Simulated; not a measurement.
LaCu$_{2}$: reading a single point

```
CELL_PARAMETERS angstrom
4.40522 0.00000 0.00000
-2.20261 3.81504 0.00000
0.00000 0.00000 3.85888
ATOMIC_POSITIONS crystal
Cu 0.33330 0.66670 0.50000
Cu 0.66660 0.33330 0.50000
La 0.00000 0.00000 0.00000
```

Single point with PBE, no spin polarisation. Cutoff 420 eV, PAW datasets, 9×9×9 Γ-centred k mesh, fermi-dirac filling (width 0.1 eV).

(1) Is it stable against the elements?

(2) Describe some of the short contacts.

(3) How is the charge shared?

(4) Metal or insulator?

(5) What does the stress say?

Origin: a database entry at a rescaled volume. Caveats: f levels without a U or exact exchange are poorly placed.

Answers

(1) -0.22 eV an atom against the elements' usual phases (free molecules for gases, crystals otherwise, with no correction for O₂ or N₂), so it is bound against them; other compounds may still compete. Relaxing would lower it.

(2) Cu–Cu at 2.54 Å: least valence density 0.28 e/Å³ and ELF 0.27 there. La–Cu at 3.19 Å: least valence density 0.14 e/Å³ and ELF 0.17 there. Both are smooth PAW fields, read partly inside the augmentation spheres.

(3) Bader charges in e: La +1.35, Cu -0.67. In the mean La gives up most and Cu takes most.

(4) It is a metal, with about 2.2 states/eV a cell as the mean within 0.25 eV of the Fermi level, mostly La d (54 %).

(5) The pressure is -2.0 GPa (compression positive), so with the atoms held at these fractions the cell would first shrink.

The run behind this (3 atoms in its input) took 27 s of wall time on one thread (processor not recorded). The program was a development build.
